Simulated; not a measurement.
**CO on several surfaces: where does it stick?**

Plane-wave DFT, PBE+D3(BJ), scalar-relativistic PAW potentials, cutoff 420 eV, no spin-orbit coupling; no spin polarisation. One CO on the relaxed slab of each surface, relaxed from 2 starts; the lowest end is kept. E_ads counts from the clean slab and the free molecule, negative is bound, no zero-point or thermal terms.

| surface | area per molecule (Å²) | slab thickness (Å) |
| --- | --- | --- |
| Cu (Fm-3m)(100), top plane Cu | 25 | 5.3 |
| Ru (P6_3/mmc)(001), top plane Ru | 25 | 6.4 |
| TaN (P-6m2)(101), top plane N | 45 | 6.0 |

Q: Order the surfaces by binding, and say what becomes of the molecule.

A:
```tsv
surface	E_ads (eV)	ends as	lowest atom over the slab (Å)
Ru (P6_3/mmc)(001), top plane Ru	-2.15	one piece	1.89
TaN (P-6m2)(101), top plane N	-1.98	one piece	1.44
Cu (Fm-3m)(100), top plane Cu	-1.12	one piece	1.84
```

Q: What does that mean for selective growth or etching at 400 K?

A: Where it stays in one piece the residence time is τ = 10⁻¹³ s × exp(−E_ads/k_BT): Ru (P6_3/mmc)(001), top plane Ru 10^14 s, TaN (P-6m2)(101), top plane N 10^12 s, Cu (Fm-3m)(100), top plane Cu 10^1 s. Times of over a second mean that it doesn't desorb within a process step: it stays, reacts or is displaced. The spread of 1.03 eV between the strongest and the weakest surface is 30 k_BT, which favours Ru (P6_3/mmc)(001), top plane Ru. Selectivity in a process also hangs on barriers, coverage, defects and the groups that really cover the surface; few starts were tried, so lower ends can exist.

Spin-orbit coupling, left out, matters for the members with heavy elements. Slabs are thin, meshes coarse (errors of a tenth or two of an eV), and their faces ideal or simply closed, not reconstructed as in a reactor.

Cost: about 280 core-minutes for the runs cited, on Intel Xeon Processor @ 2.50GHz (Skylake/Cascade Lake), Arm Neoverse V2, Intel Xeon 6975P-C (Granite Rapids) (shared hosts).